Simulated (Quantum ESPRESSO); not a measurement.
# GaP (F-43m): zone-centre phonons

Aim: the zone-centre modes of GaP (F-43m).

Program: Quantum ESPRESSO 7.5. Level of theory: DFT LDA, scalar-relativistic, plane waves, PseudoDojo norm-conserving pseudopotentials. Results are calculated unless marked as measured.

Experimental background.

“Temperature dependence of the optical phonon reflection band in GaP” (2021, arxiv:2105.06662) quotes from earlier work for GaP, zinc blende (literature value (Ref. 21), 300 K): Raman mode (TO at Gamma) 367.3 cm⁻¹; infrared mode (TO at Gamma) 366.3 ± 0.3 cm⁻¹.

### 1. Set-up

Symmetry: F-43m, No. 216, cubic system. The conventional cell has a = 5.451 Å, b = 5.451 Å, c = 5.451 Å, α = 90.00°, β = 90.00°, γ = 90.00°. Ga has 4 P at 2.36 Å nearest. P has 4 Ga at 2.36 Å nearest. Farther neighbours are not listed.

As a file:

```cif
data_structure
_symmetry_space_group_name_H-M 'F-43m'
_symmetry_Int_Tables_number 216
_cell_length_a 5.4505
_cell_length_b 5.4505
_cell_length_c 5.4505
_cell_angle_alpha 90.000
_cell_angle_beta 90.000
_cell_angle_gamma 90.000
_cell_volume 161.92
loop_
_atom_site_label
_atom_site_type_symbol
_atom_site_symmetry_multiplicity
_atom_site_Wyckoff_symbol
_atom_site_fract_x
_atom_site_fract_y
_atom_site_fract_z
_atom_site_occupancy
Ga1 Ga 4 a 0.00000 0.00000 0.00000 1
P1 P 4 d 0.25000 0.25000 0.75000 1
```

### 2. A first look

A cheap run with smearing and empty bands tells whether the crystal has a gap, which decides between fixed occupations and smearing later on.

Contents of probe.in:

```
&CONTROL
  calculation = 'scf'
  prefix      = 'x'
  outdir      = './tmp'
  pseudo_dir  = './pseudo'
  tprnfor     = .true.
  tstress     = .true.
  verbosity   = 'high'
/
&SYSTEM
  ibrav       = 2
  celldm(1)   = 10.29995224
  nat         = 2
  ntyp        = 2
  ecutwfc     = 88.0
  occupations = 'smearing'
  smearing    = 'gaussian'
  degauss     = 0.01
/
&ELECTRONS
  conv_thr         = 1.0d-07
  mixing_beta      = 0.7
  electron_maxstep = 100
/
ATOMIC_SPECIES
 Ga     69.7230  Ga.upf
 P      30.9738  P.upf
ATOMIC_POSITIONS crystal
 Ga     0.000000000   0.000000000   0.000000000
 P      0.250000000   0.250000000   0.250000000
K_POINTS automatic
 6 6 6 0 0 0
```

Launch:

```
> OMP_NUM_THREADS=1 mpirun -n 4 pw.x -nk 4 -in probe.in > probe.out
```

Output:

```text
[banners, grids, parts of the stress and lines that vanish by symmetry left out]
Program PWSCF v.7.5
     bravais-lattice index     =            2
     lattice parameter (alat)  =      10.3000  a.u.
[...]
kinetic-energy cutoff     =      88.0000  Ry
     charge density cutoff     =     352.0000  Ry
     scf convergence threshold =      1.0E-07
[...]
Exchange-correlation= SLA  PW   NOGX NOGC
                           (   1   4   0   0   0   0   0)
[...]
24 Sym. Ops. (no inversion) found
[...]
(     0          1          0      )
                  (     0          0          1      )
[...]
(  0.0000000  1.0000000  0.0000000 )
                  (  0.0000000  0.0000000  1.0000000 )
[...]
(     1          0         -1      )
                  (     0          0         -1      )
[...]
(  0.0000000  1.0000000  0.0000000 )
[...]
(    -1          0          1      )
                  (    -1          0          0      )
[...]
(  0.0000000  0.0000000  1.0000000 )
                  (  0.0000000 -1.0000000  0.0000000 )
[...]
number of k points=    16  Gaussian smearing, width (Ry)=  0.0100
[...]
End of self-consistent calculation
[...]
the Fermi energy is     8.2342 ev
!    total energy              =    -166.69661172 Ry
[...]
convergence has been achieved in   6 iterations
[...]
atom    1 type  1   force =     0.00000000    0.00000000    0.00000000
     atom    2 type  2   force =     0.00000000    0.00000000    0.00000000
[...]
Total force =     0.000000     Total SCF correction =     0.000000
[...]
total   stress  (Ry/bohr**3)                   (kbar)     P=      -28.89
[...]
XML data file, charge density, pseudopotentials, collected wavefunctions

   JOB DONE.
```

Wall time 3 s (4 MPI ranks of AMD EPYC 9R14 (Zen 4), shared host); 11 s of CPU time.

Numbers from this step:

```
volume per atom   : 20.24 Å³
pressure          : -2.889 GPa
gap on the k-mesh : 1.498 eV
```

A gap of 1.5 eV opens on this mesh, so the crystal is taken as an insulator; the start stands at -2.9 GPa.

### 3. Relaxation

The relaxation runs at a cutoff a fifth above that of the response, since stress converges more slowly with the basis than frequencies do. Forces and stress are brought to rest with tight thresholds.

Contents of relax.in:

```
&CONTROL
  calculation   = 'vc-relax'
  prefix        = 'x'
  outdir        = './tmp'
  pseudo_dir    = './pseudo'
  tprnfor       = .true.
  tstress       = .true.
  forc_conv_thr = 2.0d-05
  etot_conv_thr = 1.0d-07
  nstep         = 40
/
&SYSTEM
  ibrav       = 2
  celldm(1)   = 10.29995224
  nat         = 2
  ntyp        = 2
  ecutwfc     = 106
  occupations = 'fixed'
  nbnd        = 11
/
&ELECTRONS
  conv_thr         = 1.0d-11
  mixing_beta      = 0.7
  electron_maxstep = 100
/
&IONS
/
&CELL
  press_conv_thr = 0.2
/
ATOMIC_SPECIES
 Ga     69.7230  Ga.upf
 P      30.9738  P.upf
ATOMIC_POSITIONS crystal
 Ga     0.000000000   0.000000000   0.000000000
 P      0.250000000   0.250000000   0.250000000
K_POINTS automatic
 8 8 8 0 0 0
```

Launch:

```
> OMP_NUM_THREADS=1 mpirun -n 4 pw.x -nk 4 -in relax.in > relax.out
```

Output:

```text
[banners, grids, parts of the stress and lines that vanish by symmetry left out]
[banner, memory and clock lines left out]
Program PWSCF v.7.5

[...]
kinetic-energy cutoff     =     106.0000  Ry
     charge density cutoff     =     424.0000  Ry
     scf convergence threshold =      1.0E-11
[...]
energy convergence thresh.=      1.0E-07
     force convergence thresh. =      2.0E-05
     press convergence thresh. =      2.0E-01
     Exchange-correlation= SLA  PW   NOGX NOGC
                           (   1   4   0   0   0   0   0)
[...]
24 Sym. Ops. (no inversion) found
[...]
number of k points=    29
[...]
End of self-consistent calculation
[...]
highest occupied, lowest unoccupied level (ev):     7.3597    8.8594
!    total energy              =    -166.69776869 Ry
[...]
convergence has been achieved in  10 iterations
[...]
atom    1 type  1   force =     0.00000000    0.00000000    0.00000000
     atom    2 type  2   force =     0.00000000    0.00000000   -0.00000000
     Total force =     0.000000     Total SCF correction =     0.000000
[...]
total   stress  (Ry/bohr**3)                   (kbar)     P=      -29.15
[...]
number of bfgs steps    =   0
[...]
CELL_PARAMETERS (alat= 10.29995224)
[...]
ATOMIC_POSITIONS (crystal)
Ga               0.0000000000        0.0000000000       -0.0000000000
P                0.2500000000        0.2500000000        0.2500000000
[...]
New effective cutoffs (rho, wfc):  428.08  107.04
[...]
End of self-consistent calculation
[...]
highest occupied, lowest unoccupied level (ev):     7.5563    9.0339
!    total energy              =    -166.69840898 Ry
[...]
convergence has been achieved in   7 iterations
[...]
atom    1 type  1   force =     0.00000000    0.00000000   -0.00000000
     atom    2 type  2   force =    -0.00000000    0.00000000   -0.00000000
     Total force =     0.000000     Total SCF correction =     0.000000
[...]
total   stress  (Ry/bohr**3)                   (kbar)     P=      -17.31
[...]
number of bfgs steps    =   1
[...]
CELL_PARAMETERS (alat= 10.29995224)
[...]
ATOMIC_POSITIONS (crystal)
Ga              -0.0000000000        0.0000000000        0.0000000000
P                0.2500000000        0.2500000000        0.2500000000
[...]
New effective cutoffs (rho, wfc):  434.23  108.58
[...]
End of self-consistent calculation
[...]
highest occupied, lowest unoccupied level (ev):     7.8439    9.2789
!    total energy              =    -166.69872862 Ry
[...]
convergence has been achieved in   9 iterations
[...]
atom    1 type  1   force =     0.00000000   -0.00000000    0.00000000
     atom    2 type  2   force =     0.00000000   -0.00000000    0.00000000
     Total force =     0.000000     Total SCF correction =     0.000000
[...]
total   stress  (Ry/bohr**3)                   (kbar)     P=        1.16
[...]
number of bfgs steps    =   2
[...]
CELL_PARAMETERS (alat= 10.29995224)
[...]
ATOMIC_POSITIONS (crystal)
[...]
New effective cutoffs (rho, wfc):  433.84  108.48
[...]
End of self-consistent calculation
[...]
highest occupied, lowest unoccupied level (ev):     7.8259    9.2636
!    total energy              =    -166.69872995 Ry
[...]
convergence has been achieved in   7 iterations
[...]
atom    1 type  1   force =     0.00000000    0.00000000    0.00000000
     atom    2 type  2   force =    -0.00000000    0.00000000   -0.00000000
     Total force =     0.000000     Total SCF correction =     0.000000
[...]
total   stress  (Ry/bohr**3)                   (kbar)     P=       -0.04
[...]
number of bfgs steps    =   3
[...]
small trust_radius: resetting bfgs history
[...]
CELL_PARAMETERS (alat= 10.29995224)
[...]
ATOMIC_POSITIONS (crystal)
[...]
New effective cutoffs (rho, wfc):  433.85  108.49
[...]
End of self-consistent calculation
[...]
highest occupied, lowest unoccupied level (ev):     7.8262    9.2638
!    total energy              =    -166.69872995 Ry
[...]
convergence has been achieved in   4 iterations
[...]
atom    1 type  1   force =    -0.00000000   -0.00000000    0.00000000
     atom    2 type  2   force =     0.00000000    0.00000000    0.00000000
     Total force =     0.000000     Total SCF correction =     0.000000
[...]
total   stress  (Ry/bohr**3)                   (kbar)     P=       -0.02
[...]
bfgs converged in   5 scf cycles and   4 bfgs steps
[...]
End of BFGS Geometry Optimization
     Final enthalpy           =    -166.6987299484 Ry
     File ./tmp/x.bfgs deleted, as requested
[...]
CELL_PARAMETERS (alat= 10.29995224)
[...]
ATOMIC_POSITIONS (crystal)
Ga              -0.0000000000        0.0000000000       -0.0000000000
P                0.2500000000        0.2500000000        0.2500000000
[...]
Final scf calculation at the relaxed structure.
[...]
kinetic-energy cutoff     =     106.0000  Ry
     charge density cutoff     =     424.0000  Ry
     scf convergence threshold =      1.0E-13
[...]
press convergence thresh. =      2.0E-01
     Exchange-correlation= SLA  PW   NOGX NOGC
                           (   1   4   0   0   0   0   0)
[...]
24 Sym. Ops. (no inversion) found
[...]
number of k points=    29
[...]
End of self-consistent calculation
[...]
highest occupied, lowest unoccupied level (ev):     7.8262    9.2638
!    total energy              =    -166.69872460 Ry
[...]
convergence has been achieved in  12 iterations
[...]
atom    1 type  1   force =     0.00000000    0.00000000    0.00000000
     atom    2 type  2   force =    -0.00000000   -0.00000000   -0.00000000
     Total force =     0.000000     Total SCF correction =     0.000000
[...]
total   stress  (Ry/bohr**3)                   (kbar)     P=       -0.00
[...]
XML data file, charge density, pseudopotentials, collected wavefunctions
```

Run time: 27 s. Hardware: 4 MPI ranks; 1.8 min of CPU time.

The steps of the relaxation:

```csv
step,energy less that of the first step (eV),largest force (eV/Å),pressure (GPa),volume (Å³)
1,0.0000,0.0000,-2.92,40.48
2,-0.0087,0.0000,-1.73,39.88
3,-0.0131,0.0000,0.12,39.04
4,-0.0131,0.0000,0.00,39.09
5,-0.0131,0.0000,0.00,39.09
6,-0.0130,0.0000,0.00,39.09
```

```csv
"conventional cell, symmetrised",before,after,change
a (Å),5.451,5.387,-1.2 %
b (Å),5.451,5.387,-1.2 %
c (Å),5.451,5.387,-1.2 %
volume (Å³/atom),20.24,19.54,-3.4 %
```

Final coordinates:

```
CELL_PARAMETERS angstrom
-2.69366 0.00000 2.69366
0.00000 2.69366 2.69366
-2.69366 2.69366 0.00000
ATOMIC_POSITIONS crystal
Ga 0.00000 0.00000 0.00000
P 0.25000 0.25000 0.25000
```

The last row of the table of steps is pw.x's closing run on a basis chosen anew for the final cell, so its energy can jump.

Numbers from this step:

```
volume per atom   : 19.54 Å³
pressure          : 0 GPa
gap on the k-mesh : 1.438 eV
```

The volume changes by -3.4 % from the cell with which this run began.

### 4. Ground state

The response is built on this ground state, so it is converged far tighter than an energy would need. With a gap, occupations are fixed, which also allows the response to an electric field.

Contents of scf.in:

```
&CONTROL
  calculation = 'scf'
  prefix      = 'x'
  outdir      = './tmp'
  pseudo_dir  = './pseudo'
  tprnfor     = .true.
  tstress     = .true.
/
&SYSTEM
  ibrav       = 2
  celldm(1)   = 10.18056102
  nat         = 2
  ntyp        = 2
  ecutwfc     = 88.0
  occupations = 'fixed'
  nbnd        = 11
/
&ELECTRONS
  conv_thr         = 1.0d-12
  mixing_beta      = 0.7
  electron_maxstep = 100
/
ATOMIC_SPECIES
 Ga     69.7230  Ga.upf
 P      30.9738  P.upf
ATOMIC_POSITIONS crystal
 Ga     0.000000000   0.000000000   0.000000000
 P      0.250000000   0.250000000   0.250000000
K_POINTS automatic
 8 8 8 0 0 0
```

Launch:

```
> OMP_NUM_THREADS=1 mpirun -n 4 pw.x -nk 4 -in scf.in > scf.out
```

Output:

```text
[banners, grids, parts of the stress and lines that vanish by symmetry left out]
[banner, memory and clock lines left out]
Program PWSCF v.7.5

[...]
kinetic-energy cutoff     =      88.0000  Ry
     charge density cutoff     =     352.0000  Ry
     scf convergence threshold =      1.0E-12
[...]
Exchange-correlation= SLA  PW   NOGX NOGC
                           (   1   4   0   0   0   0   0)
[...]
24 Sym. Ops. (no inversion) found
[...]
number of k points=    29
[...]
End of self-consistent calculation
[...]
highest occupied, lowest unoccupied level (ev):     7.8262    9.2638
!    total energy              =    -166.69869906 Ry
[...]
convergence has been achieved in  11 iterations
[...]
atom    1 type  1   force =     0.00000000    0.00000000    0.00000000
     atom    2 type  2   force =     0.00000000    0.00000000    0.00000000
     Total force =     0.000000     Total SCF correction =     0.000000
[...]
total   stress  (Ry/bohr**3)                   (kbar)     P=        0.01
[...]
XML data file, charge density, pseudopotentials, collected wavefunctions
```

The job ended after 5.8 s (4 MPI ranks; 22 s of CPU time).

Read from the output:

* pressure: 0.001 GPa

The cell stands at 0.001 GPa, close enough for phonons.

(Continued in part 2 of 4.)

[Host names and launcher messages were left out of these logs when they were recorded.]

[Logs are printed without paths, hosts, clocks, repeated set-up lines and the standing remarks that a program may print on its own settings, such as how far it seeks lower states.]

[Hosts, paths, dates, database ids (printed as entryN), source tags and the programs' standing remarks are cut or masked in the printed files.]
